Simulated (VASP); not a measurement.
CaAs2Pd2:

```xyz
5
Lattice="-2.1549 2.1549 5.1134 2.1549 -2.1549 5.1134 2.1549 2.1549 -5.1134" Properties=species:S:1:pos:R:3 pbc="T T T"
Ca    0.0000    0.0000    0.0000
As    0.0000    0.0000    3.8836
As    0.0000    0.0000    6.3432
Pd    0.0000    2.1549    2.5567
Pd    2.1549    0.0000    2.5567
```

The cell is a database's computed one.

```yaml
Program: VASP 6.6.1
Task: relaxation of cell and atoms
Functional: PBEsol
Potentials_or_basis: VASP PAW PBE potentials, release 64 (Ca_sv, As, Pd)
Cutoff: 600 eV
k_mesh: 12 × 12 × 12
Occupations: gaussian, width 0.1 eV
Spin: no spin polarisation
```

At the start: pressure -2.4 GPa; volume 19.00 Å³/atom.

Question: Where does the relaxation end?

Answer: Over 9 steps the energy falls by 3.8 meV/atom and the volume is 18.58 Å³/atom (-2.2 %); space group I4/mmm (No. 139, to 0.05 Å).

The path:
```tsv
step	energy change (eV)	largest force (eV/Å)	pressure (GPa)	volume (Å³)
1	0.0000	0.2798	-2.42	94.98
2	-0.0048	0.2072	2.33	91.09
3	-0.0187	0.0287	0.03	92.85
4	-0.0186	0.0234	0.07	92.81
5	-0.0187	0.0096	0.06	92.84
6	-0.0188	0.0182	0.04	92.90
7	-0.0188	0.0079	-0.08	92.99
8	-0.0189	0.0006	-0.04	92.96
9	-0.0189	0.0040	0.02	92.91
```

Final structure:
```
CELL_PARAMETERS angstrom
-2.14105 2.14105 5.06671
2.14105 -2.14105 5.06671
2.14105 2.14105 -5.06671
ATOMIC_POSITIONS crystal
Ca 0.00000 0.00000 0.00000
As 0.37868 0.37868 0.00000
As 0.62132 0.62132 0.00000
Pd 0.75000 0.25000 0.50000
Pd 0.25000 0.75000 0.50000
```

Caveat: the PAW data sets were made with another functional, which shifts forces and pressure a little.

The PBEsol cell relaxation behind this (5 atoms in its input) needed 59 min of wall time on one MPI rank of Intel Xeon Platinum 8488C (Sapphire Rapids). Launch command: `mpirun -np 1 vasp_std > vasp.out`. The host was shared with other jobs.
